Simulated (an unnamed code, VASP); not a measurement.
SnS in VASP and in the unnamed code

```
Sn S
1.0
     4.08663    0.00000    0.00000
     0.00064    4.08916    0.00000
     0.12548    1.53735   10.84712
Sn S
2 2
Cartesian
  1.0992 1.8042 3.9659
  3.1135 3.8223 6.8812
  1.0845 1.7913 6.5124
  3.1282 3.8352 4.3347
```

Alike in both runs: task single point; functional PBEsol; k mesh 4 × 4 × 2; no spin polarisation.

|  | VASP | unnamed code |
| --- | --- | --- |
| version | VASP 6.6.1 | unnamed code |
| potentials or method | VASP PAW PBE potentials, release 64 (Sn_d, S) | plane waves, PAW |
| plane-wave cutoff (eV) | 520 | 571 |
| occupations | gaussian, width 0.01 eV | fixed |
| valence electrons in the cell | 40 | 40 |

|  | VASP | unnamed code | unnamed code less VASP |
| --- | --- | --- | --- |
| gap on the k mesh at the Fermi level (eV) | 1.51 | 1.52 | +0.006 |

Caveats: spin-orbit coupling is left out, which moves the levels of the heavy elements.
